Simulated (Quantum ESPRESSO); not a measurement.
# Ti (P6_3/mmc) in Quantum ESPRESSO: a series of runs

Runs on Ti. Level: LDA. Tasks: single point, equation of state.

Program: Quantum ESPRESSO 7.5. These are calculated values, not measurements. Logs are shortened: lines on timing, memory, paths and dates and some standing lists are left out, and cuts for length are marked.

### Step 1. The structure

Symmetry: P6_3/mmc, No. 194, hexagonal system. The conventional cell has a = 2.950 Å, b = 2.950 Å, c = 4.680 Å, α = 90.00°, β = 90.00°, γ = 120.00°. Around Ti (site symmetry -6m2) lie 12 Ti at 2.89 to 2.95 Å.

### Step 2. Single point, LDA, 16.58 Å³/atom

pw.in reads:

```
&CONTROL
  calculation = 'scf'
  prefix = 'pwscf'
  outdir = './tmp'
  pseudo_dir = './pseudo'
  tprnfor = .true.
  tstress = .true.
  disk_io = 'nowf'
/
&SYSTEM
  ibrav = 0
  nat = 2
  ntyp = 1
  ecutwfc = 84
  nbnd = 19
  occupations = 'smearing'
  smearing = 'fd'
  degauss = 0.00367493
/
&ELECTRONS
  conv_thr = 4d-10
  electron_maxstep = 120
  mixing_beta = 0.5
/
ATOMIC_SPECIES
Ti    47.8670 Ti.upf
CELL_PARAMETERS angstrom
   2.8897790207    0.0000000000    0.0000000000
  -1.4448895104    2.5026220433    0.0000000000
   0.0000000000    0.0000000000    4.5844629888
ATOMIC_POSITIONS crystal
Ti     0.6666666667    0.3333333333    0.7500000000
Ti     0.3333333333    0.6666666667    0.2500000000
K_POINTS automatic
10 10 6 0 0 0
```

Potentials or basis: PseudoDojo 0.4.1 SR LDA standard.

Launch:

```bash
$ OMP_NUM_THREADS=1 pw.x -in pw.in > pw.out
```

pw.out:

```text
This program is part of the open-source Quantum ESPRESSO suite
     for quantum simulation of materials; please cite
[... 6 lines left out ...]
     using ibrav=0 with symmetry is DISCOURAGED, use correct ibrav instead

     G-vector sticks info
     --------------------
     sticks:   dense  smooth     PW     G-vecs:    dense   smooth      PW
     Sum         685     685    199                23235    23235    3729

     Using Slab Decomposition

     bravais-lattice index     =            0
     lattice parameter (alat)  =       5.4609  a.u.
     unit-cell volume          =     223.7407 (a.u.)^3
     number of atoms/cell      =            2
     number of atomic types    =            1
     number of electrons       =        24.00
     number of Kohn-Sham states=           19
     kinetic-energy cutoff     =      84.0000  Ry
     charge density cutoff     =     336.0000  Ry
     scf convergence threshold =      4.0E-10
     mixing beta               =       0.5000
     number of iterations used =            8  plain     mixing
     Exchange-correlation= SLA  PW   NOGX NOGC
                           (   1   4   0   0   0   0   0)

     celldm(1)=   5.460891  celldm(2)=   0.000000  celldm(3)=   0.000000
     celldm(4)=   0.000000  celldm(5)=   0.000000  celldm(6)=   0.000000

     crystal axes: (cart. coord. in units of alat)
               a(1) = (   1.000000   0.000000   0.000000 )
               a(2) = (  -0.500000   0.866025   0.000000 )
               a(3) = (   0.000000   0.000000   1.586441 )

     reciprocal axes: (cart. coord. in units 2 pi/alat)
               b(1) = (  1.000000  0.577350 -0.000000 )
               b(2) = (  0.000000  1.154701  0.000000 )
               b(3) = (  0.000000 -0.000000  0.630342 )

     PseudoPot. # 1 for Ti read from file:
     Ti.upf
     Pseudo is Norm-conserving + core correction, Zval = 12.0
     Generated using ONCVPSP code by D. R. Hamann
     Using radial grid of 1568 points,  6 beta functions with:
                l(1) =   0
                l(2) =   0
                l(3) =   1
                l(4) =   1
                l(5) =   2
                l(6) =   2

     atomic species   valence    mass     pseudopotential
     Ti               12.00    47.86700     Ti( 1.00)

     24 Sym. Ops., with inversion, found (12 have fractional translation)

   Cartesian axes

     site n.     atom                  positions (alat units)
         1        Ti     tau(   1) = (   0.5000000   0.2886751   1.1898305  )
         2        Ti     tau(   2) = (  -0.0000000   0.5773503   0.3966102  )

     number of k points=    56  Fermi-Dirac smearing, width (Ry)=  0.0037
                       cart. coord. in units 2pi/alat
        k(    1) = (   0.0000000   0.0000000   0.0000000), wk =   0.0033333
        k(    2) = (   0.0000000   0.0000000   0.1050570), wk =   0.0066667
        k(    3) = (   0.0000000   0.0000000   0.2101140), wk =   0.0066667
        k(    4) = (   0.0000000   0.0000000  -0.3151709), wk =   0.0033333
        k(    5) = (   0.0000000   0.1154701   0.0000000), wk =   0.0200000
        k(    6) = (   0.0000000   0.1154701   0.1050570), wk =   0.0400000
[... 48 lines left out ...]
        k(   55) = (   0.3000000   0.5196152   0.2101140), wk =   0.0400000
        k(   56) = (   0.3000000   0.5196152  -0.3151709), wk =   0.0200000

     Dense  grid:    23235 G-vectors     FFT dimensions: (  32,  32,  54)

     Initial potential from superposition of free atoms

     starting charge      23.9973, renormalised to      24.0000
     Starting wfcs are   20 randomized atomic wfcs

     Self-consistent Calculation

     iteration #  1     ecut=    84.00 Ry     beta= 0.50
     Davidson diagonalization with overlap
     ethr =  1.00E-02,  avg # of iterations =  3.0

     Threshold (ethr) on eigenvalues was too large:
     Diagonalizing with lowered threshold

     Davidson diagonalization with overlap
     ethr =  1.73E-04,  avg # of iterations =  4.0

     total energy              =    -237.36554568 Ry
     estimated scf accuracy    <       0.07169395 Ry

     iteration #  2     ecut=    84.00 Ry     beta= 0.50
     Davidson diagonalization with overlap
     ethr =  2.99E-04,  avg # of iterations =  2.1

     total energy              =    -237.38151269 Ry
     estimated scf accuracy    <       0.00215605 Ry

     iteration #  3     ecut=    84.00 Ry     beta= 0.50
     Davidson diagonalization with overlap
     ethr =  8.98E-06,  avg # of iterations =  3.9

     total energy              =    -237.38171631 Ry
     estimated scf accuracy    <       0.00043926 Ry

     iteration #  4     ecut=    84.00 Ry     beta= 0.50
     Davidson diagonalization with overlap
     ethr =  1.83E-06,  avg # of iterations =  2.3

     total energy              =    -237.38176463 Ry
     estimated scf accuracy    <       0.00010253 Ry

     iteration #  5     ecut=    84.00 Ry     beta= 0.50
     Davidson diagonalization with overlap
     ethr =  4.27E-07,  avg # of iterations =  2.5
[... 8 lines left out ...]
     total energy              =    -237.38180081 Ry
     estimated scf accuracy    <       0.00000053 Ry

     iteration #  7     ecut=    84.00 Ry     beta= 0.50
     Davidson diagonalization with overlap
     ethr =  2.20E-09,  avg # of iterations =  4.7

     total energy              =    -237.38180123 Ry
     estimated scf accuracy    <       0.00000059 Ry

     iteration #  8     ecut=    84.00 Ry     beta= 0.50
     Davidson diagonalization with overlap
     ethr =  2.20E-09,  avg # of iterations =  2.0

     total energy              =    -237.38180128 Ry
     estimated scf accuracy    <       0.00000004 Ry

     iteration #  9     ecut=    84.00 Ry     beta= 0.50
     Davidson diagonalization with overlap
     ethr =  1.56E-10,  avg # of iterations =  3.8

     End of self-consistent calculation

          k = 0.0000 0.0000 0.0000 (  2863 PWs)   bands (ev):

   -42.3245 -42.1505 -19.3071 -18.5404 -18.5404 -18.4584 -18.4215 -18.4215
     7.6238  11.0503  14.6245  14.6245  14.7450  14.8239  15.1580  15.1580
    15.5264  15.5264  17.1711

          k = 0.0000 0.0000 0.1051 (  2875 PWs)   bands (ev):

   -42.3130 -42.1624 -19.2525 -18.5324 -18.5324 -18.5178 -18.4295 -18.4295
     7.8672  10.9510  14.4196  14.5227  14.5227  14.6107  15.0272  15.0272
    15.7882  15.7882  17.1813

          k = 0.0000 0.0000 0.2101 (  2893 PWs)   bands (ev):

   -42.2815 -42.1946 -19.1020 -18.6781 -18.5108 -18.5108 -18.4513 -18.4513
     8.5535  10.4681  13.9019  14.2727  14.4408  14.4408  14.7541  14.7541
    16.3030  16.3030  17.0984

          k = 0.0000 0.0000-0.3152 (  2858 PWs)   bands (ev):

   -42.2382 -42.2382 -18.8925 -18.8925 -18.4811 -18.4811 -18.4811 -18.4811
     9.5316   9.5316  13.9261  13.9261  14.5233  14.5233  14.5233  14.5233
    16.7935  16.7935  16.7935

          k = 0.0000 0.1155 0.0000 (  2879 PWs)   bands (ev):

   -42.3120 -42.1456 -19.2809 -18.5944 -18.5582 -18.4775 -18.4694 -18.4285
     7.9160  11.2797  14.1860  14.2551  14.8363  14.9800  15.1067  15.3466
    15.3649  15.3677  17.2566
[... 69 lines left out ...]
   -42.1923 -42.1162 -19.0598 -18.9944 -18.9173 -18.6967 -18.6262 -18.4986
    10.9323  11.8087  12.0365  13.2657  14.3925  14.5772  14.9101  17.0846
    17.3038  17.4142  17.6049

          k = 0.0000 0.4619 0.1051 (  2919 PWs)   bands (ev):

   -42.1872 -42.1213 -19.1282 -18.9787 -18.8806 -18.6836 -18.6086 -18.5120
    10.8902  11.7496  12.3042  13.1165  14.5418  14.7036  14.9530  17.0433
    17.1185  17.3209  17.5512

          k = 0.0000 0.4619 0.2101 (  2915 PWs)   bands (ev):

   -42.1733 -42.1352 -19.1678 -19.0705 -18.7518 -18.6478 -18.6026 -18.5487
    10.9275  11.5348  12.6516  13.1686  14.6372  14.9723  15.1979  16.3873
    17.2056  17.2447  17.4506

          k = 0.0000 0.4619-0.3152 (  2914 PWs)   bands (ev):

   -42.1543 -42.1543 -19.1453 -19.1453 -18.6503 -18.6503 -18.5984 -18.5984
    11.1696  11.1696  13.0260  13.0260  14.9517  14.9517  15.6260  15.6260
    17.3268  17.3269  17.7001

          k = 0.0000-0.5774 0.0000 (  2922 PWs)   bands (ev):

   -42.1736 -42.1172 -19.1149 -18.9660 -18.9386 -18.7121 -18.6667 -18.5075
    11.4648  11.5427  11.8642  13.3405  14.3012  14.4968  15.0791  17.4006
    17.6248  17.6497  18.5182

          k = 0.0000-0.5774 0.1051 (  2924 PWs)   bands (ev):

   -42.1698 -42.1209 -19.1630 -19.0198 -18.8612 -18.6986 -18.6399 -18.5214
    11.1628  11.5794  12.3974  12.9487  14.4623  14.9535  15.0273  17.2295
    17.4822  17.6363  18.2034

          k = 0.0000-0.5774 0.2101 (  2906 PWs)   bands (ev):

   -42.1595 -42.1312 -19.2046 -19.1168 -18.7403 -18.6616 -18.6176 -18.5593
    11.0242  11.4815  12.7178  12.9949  14.8578  14.9285  15.6635  16.4895
    17.4981  17.5994  17.6294

          k = 0.0000-0.5774-0.3152 (  2916 PWs)   bands (ev):

   -42.1453 -42.1453 -19.1884 -19.1884 -18.6501 -18.6501 -18.6107 -18.6107
    11.1777  11.1777  12.9624  12.9624  15.3620  15.3620  15.6430  15.6430
    17.5483  17.5483  17.8920

          k = 0.1000 0.1732 0.0000 (  2892 PWs)   bands (ev):

   -42.2889 -42.1371 -19.2311 -18.6787 -18.6283 -18.5425 -18.4917 -18.4515
     8.4723  11.6758  13.5804  13.7238  14.7786  14.9385  15.2700  15.3308
    15.3413  15.7699  17.3463

          k = 0.1000 0.1732 0.1051 (  2893 PWs)   bands (ev):

   -42.2788 -42.1474 -19.1911 -18.6636 -18.6488 -18.5747 -18.4874 -18.4613
     8.6904  11.6171  13.2985  13.7748  14.6237  14.8540  14.9720  15.4219
    15.7334  15.8803  17.3108

          k = 0.1000 0.1732 0.2101 (  2903 PWs)   bands (ev):

   -42.2513 -42.1754 -19.0804 -18.7645 -18.6233 -18.5694 -18.5079 -18.4873
     9.3096  11.1390  13.1321  13.8831  14.1629  14.6860  14.8824  15.2100
    16.2338  16.3925  17.1298

          k = 0.1000 0.1732-0.3152 (  2914 PWs)   bands (ev):

   -42.2135 -42.2135 -18.9255 -18.9255 -18.5746 -18.5746 -18.5179 -18.5179
    10.2128  10.2128  13.4778  13.4778  14.3321  14.3321  14.9809  14.9809
    16.7429  16.7429  17.0452

          k = 0.1000 0.2887 0.0000 (  2911 PWs)   bands (ev):
[... 145 lines left out ...]
   -42.1465 -42.1245 -19.0117 -18.9005 -18.8468 -18.8391 -18.7409 -18.7062
    12.0139  12.2655  12.4921  12.5489  13.9793  14.2102  15.3375  16.8784
    17.3181  17.3339  19.5295

          k = 0.3000 0.5196 0.1051 (  2920 PWs)   bands (ev):

   -42.1450 -42.1260 -19.0117 -18.9961 -18.9056 -18.7588 -18.7067 -18.6640
    12.0589  12.2925  12.5257  12.6696  13.9739  14.0434  15.3100  16.8539
    16.9765  17.3746  19.7276

          k = 0.3000 0.5196 0.2101 (  2919 PWs)   bands (ev):

   -42.1409 -42.1299 -19.0747 -19.0572 -18.9070 -18.7847 -18.6252 -18.5896
    12.1588  12.2910  12.7112  12.9536  13.7095  13.8857  15.3163  16.1443
    17.0526  17.3969  20.0562

          k = 0.3000 0.5196-0.3152 (  2922 PWs)   bands (ev):

   -42.1354 -42.1354 -19.0950 -19.0950 -18.8486 -18.8486 -18.5744 -18.5744
    12.2447  12.2447  12.9889  12.9889  13.6664  13.6664  15.5577  15.5577
    17.2540  17.2540  20.4426

     the Fermi energy is    13.8371 ev

!    total energy              =    -237.38180129 Ry
     estimated scf accuracy    <          2.4E-10 Ry
     smearing contrib. (-TS)   =      -0.00143610 Ry
     internal energy E=F+TS    =    -237.38036519 Ry

     The total energy is F=E-TS. E is the sum of the following terms:
     one-electron contribution =     -77.38526559 Ry
     hartree contribution      =      47.17689292 Ry
     xc contribution           =     -34.56636195 Ry
     ewald contribution        =    -172.60563057 Ry

     convergence has been achieved in   9 iterations

     Forces acting on atoms (cartesian axes, Ry/au):

     atom    1 type  1   force =     0.00000000    0.00000000    0.00000000
     atom    2 type  1   force =     0.00000000    0.00000000    0.00000000

     Total force =     0.000000     Total SCF correction =     0.000000

     Computing stress (Cartesian axis) and pressure

          total   stress  (Ry/bohr**3)                   (kbar)     P=      -34.12
  -0.00021529  -0.00000000  -0.00000000          -31.67       -0.00       -0.00
  -0.00000000  -0.00021529  -0.00000000           -0.00      -31.67       -0.00
   0.00000000  -0.00000000  -0.00026515            0.00       -0.00      -39.01

=------------------------------------------------------------------------------=
   JOB DONE.
=------------------------------------------------------------------------------=
```

Run time: 37 s. Hardware: 1 thread of Arm Neoverse V1, shared host; peak memory 0.09 GiB.

Results:

| Property | Result |
| --- | --- |
| Free energy | -3229.7439 eV |
| Pressure | -3.4 GPa |
| Band gap on the k mesh | none (metal or under the smearing width) |

### Step 3. Single point, LDA, 16.93 Å³/atom

Edit pw.in of step 2 so:

```diff
@@ -27,5 +27,5 @@
 CELL_PARAMETERS angstrom
-   2.8897790207    0.0000000000    0.0000000000
-  -1.4448895104    2.5026220433    0.0000000000
-   0.0000000000    0.0000000000    4.5844629888
+   2.9101302477    0.0000000000    0.0000000000
+  -1.4550651239    2.5202467229    0.0000000000
+   0.0000000000    0.0000000000    4.6167490031
 ATOMIC_POSITIONS crystal
```

Potentials or basis: PseudoDojo 0.4.1 SR LDA standard.

Launch:

```bash
$ OMP_NUM_THREADS=1 pw.x -in pw.in > pw.out
```

Run time: 53 s. Hardware: 1 thread of Arm Neoverse V1, shared host; peak memory 0.09 GiB.

It converged, with:

```yaml
Free_energy: -3229.7238 eV
Pressure: -5.7 GPa
Band_gap_on_the_k_mesh: none (metal or under the smearing width)
```

### Step 4. Single point, LDA, 17.28 Å³/atom

Edit pw.in of step 3 so:

```diff
@@ -27,5 +27,5 @@
 CELL_PARAMETERS angstrom
-   2.9101302477    0.0000000000    0.0000000000
-  -1.4550651239    2.5202467229    0.0000000000
-   0.0000000000    0.0000000000    4.6167490031
+   2.9302007457    0.0000000000    0.0000000000
+  -1.4651003729    2.5376282840    0.0000000000
+   0.0000000000    0.0000000000    4.6485896576
 ATOMIC_POSITIONS crystal
```

Launch:

```bash
$ OMP_NUM_THREADS=1 pw.x -in pw.in > pw.out
```

It took 54 s on 1 thread of Arm Neoverse V1, shared host; peak memory 0.09 GiB.

It converged, with:

| Property | Result |
| --- | --- |
| Free energy | -3229.6941 eV |
| Pressure | -7.8 GPa |
| Band gap on the k mesh | none (metal or under the smearing width) |

### Step 5. Single point, LDA, 17.64 Å³/atom

Edit pw.in of step 4 so:

```diff
@@ -27,5 +27,5 @@
 CELL_PARAMETERS angstrom
-   2.9302007457    0.0000000000    0.0000000000
-  -1.4651003729    2.5376282840    0.0000000000
-   0.0000000000    0.0000000000    4.6485896576
+   2.9500000000    0.0000000000    0.0000000000
+  -1.4750000000    2.5547749412    0.0000000000
+   0.0000000000    0.0000000000    4.6800000000
 ATOMIC_POSITIONS crystal
```

Launch:

```bash
$ OMP_NUM_THREADS=1 pw.x -in pw.in > pw.out
```

Run time: 49 s. Hardware: 1 thread of Arm Neoverse V1, shared host; peak memory 0.1 GiB.

The run converged. Its results:

- Free energy: -3229.6555 eV
- Pressure: -9.7 GPa
- Band gap on the k mesh: none (metal or under the smearing width)

### Step 6. Single point, LDA, 17.99 Å³/atom

Edit pw.in of step 5 so:

```diff
@@ -27,5 +27,5 @@
 CELL_PARAMETERS angstrom
-   2.9500000000    0.0000000000    0.0000000000
-  -1.4750000000    2.5547749412    0.0000000000
-   0.0000000000    0.0000000000    4.6800000000
+   2.9695369932    0.0000000000    0.0000000000
+  -1.4847684966    2.5716944736    0.0000000000
+   0.0000000000    0.0000000000    4.7109942807
 ATOMIC_POSITIONS crystal
```

Potentials or basis: PseudoDojo 0.4.1 SR LDA standard.

Launch:

```bash
$ OMP_NUM_THREADS=1 pw.x -in pw.in > pw.out
```

Run time: 55 s. Hardware: 1 thread of Arm Neoverse V1, shared host; peak memory 0.1 GiB.

Results (log left out):

- Free energy: -3229.6091 eV
- Pressure: -11.4 GPa
- Band gap on the k mesh: none (metal or under the smearing width)

### Step 7. Single point, LDA, 18.34 Å³/atom

Edit pw.in of step 6 so:

```diff
@@ -27,5 +27,5 @@
 CELL_PARAMETERS angstrom
-   2.9695369932    0.0000000000    0.0000000000
-  -1.4847684966    2.5716944736    0.0000000000
-   0.0000000000    0.0000000000    4.7109942807
+   2.9888202413    0.0000000000    0.0000000000
+  -1.4944101206    2.5883942563    0.0000000000
+   0.0000000000    0.0000000000    4.7415860099
 ATOMIC_POSITIONS crystal
```

Launch:

```bash
$ OMP_NUM_THREADS=1 pw.x -in pw.in > pw.out
```

It took 55 s on 1 thread of Arm Neoverse V1, shared host; peak memory 0.1 GiB.

It converged, with:

```
Free energy            : -3229.5554 eV
Pressure               : -12.9 GPa
Band gap on the k mesh : none (metal or under the smearing width)
```

### Step 8. Single point, LDA, 18.69 Å³/atom

Edit pw.in of step 7 so:

```diff
@@ -27,5 +27,5 @@
 CELL_PARAMETERS angstrom
-   2.9888202413    0.0000000000    0.0000000000
-  -1.4944101206    2.5883942563    0.0000000000
-   0.0000000000    0.0000000000    4.7415860099
+   3.0078578261    0.0000000000    0.0000000000
+  -1.5039289131    2.6048812885    0.0000000000
+   0.0000000000    0.0000000000    4.7717880089
 ATOMIC_POSITIONS crystal
```

Launch:

```bash
$ OMP_NUM_THREADS=1 pw.x -in pw.in > pw.out
```

Wall time 65 s (1 thread of Arm Neoverse V1, shared host); peak memory 0.1 GiB.

The run converged. Its results:

* Free energy: -3229.4953 eV
* Pressure: -14.4 GPa
* Band gap on the k mesh: none (metal or under the smearing width)

### Step 9. Equation of state, LDA

Potentials or basis: PseudoDojo 0.4.1 SR LDA standard.

No new run: the results of the series are fitted here.

Results:

- Equilibrium volume: 16.11 Å³/atom (rough: see the caveat)
- Bulk modulus at fixed shape and positions: 126 GPa (rough)

Energy against volume, from the lowest point:
```
volume (Å³/atom)  energy (meV/atom)
          16.577               0.00
          16.930              10.06
          17.283              24.94
          17.636              44.20
          17.988              67.43
          18.341              94.26
          18.694             124.34
```

Caveat: the minimum lies near or beyond the end of the volumes run; the cell was scaled at fixed shape and fractional positions, which overstates the stiffness of a crystal with free parameters, most of all of layers and chains.
